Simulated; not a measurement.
Energy ranking of ZrNbP structures

These are results of DFT PBE, scalar-relativistic, plane waves, PAW, not measurements. All cells share a 420 eV cutoff and Γ-centred k meshes spaced at most 0.3 Å⁻¹ (0.19 for metals, 2π included).

These are static lattice energies at zero pressure. Only the structures computed here compete, so a lower one can exist. For metals, differences of a few meV/atom aren't resolved. No run is spin-polarised.

```csv
#,started from,space group,atoms,V (Å³/atom),ΔE (meV/atom),gap on mesh (eV)
1,database cell,Pnma (No. 62),12,17.1,0,0.00
2,"sites of a reported KZnP cell, changed",P6_3/mmc (No. 194),6,17.0,532,0.00
```

The lowest structure: Space group Pnma (No. 62), orthorhombic, a = 6.906 Å, b = 3.575 Å, c = 8.330 Å. Zr is coordinated by 4 P at 2.72–2.77 Å, 4 Nb at 3.02–3.12 Å and 1 P at 3.03 Å (next Nb at 3.33 Å); Nb has 4 P at 2.55–2.70 Å and 2 Nb at 2.80 Å (next Zr at 3.02 Å); around P lie 4 Nb at 2.55–2.70 Å, 4 Zr at 2.72–2.77 Å and 1 Zr at 3.03 Å (next P at 3.57 Å). Its energy against the elements is -1.12 eV/atom. The zero of energy is the lowest elemental structures computed at the same level; no fitted shifts are applied.

```
Zr Nb P
1.0
     6.90608    0.00000    0.00000
     0.00000    3.57489    0.00000
     0.00000    0.00000    8.33040
Zr Nb P
4 4 4
Cartesian
  0.2404 0.8937 2.7592
  3.2126 2.6812 6.9244
  3.6935 0.8937 1.4060
  6.6656 2.6812 5.5712
  0.9578 0.8937 7.8332
  2.4953 2.6812 3.6680
  4.4108 0.8937 4.6624
  5.9483 2.6812 0.4972
  1.8036 0.8937 5.3517
  1.6494 2.6812 1.1865
  5.2567 0.8937 7.1439
  5.1025 2.6812 2.9787
```

The second: Space group P6_3/mmc (No. 194), hexagonal, a = 4.654 Å, c = 5.444 Å. Around Zr lie 5 P at 2.69–2.72 Å and 6 Nb at 3.01 Å; Nb has 2 Nb at 2.72 Å, 6 P at 3.01 Å and 6 Zr at 3.01 Å; P has 5 Zr at 2.69–2.72 Å and 6 Nb at 3.01 Å.

Time and hardware: 8 of the runs behind this took 4.8 s to 10 min of wall time each (median 40 s), on 1 to 4 threads of Arm Neoverse V1 or Arm Neoverse V2 (where recorded). Launch command of the longest: `dft run input.yaml --threads 1 --pin off --max-ram 2560MiB --backend cpu --events-out ev --progress --plain --runs-dir out`. Some hosts were shared with other jobs. The program was a development build.
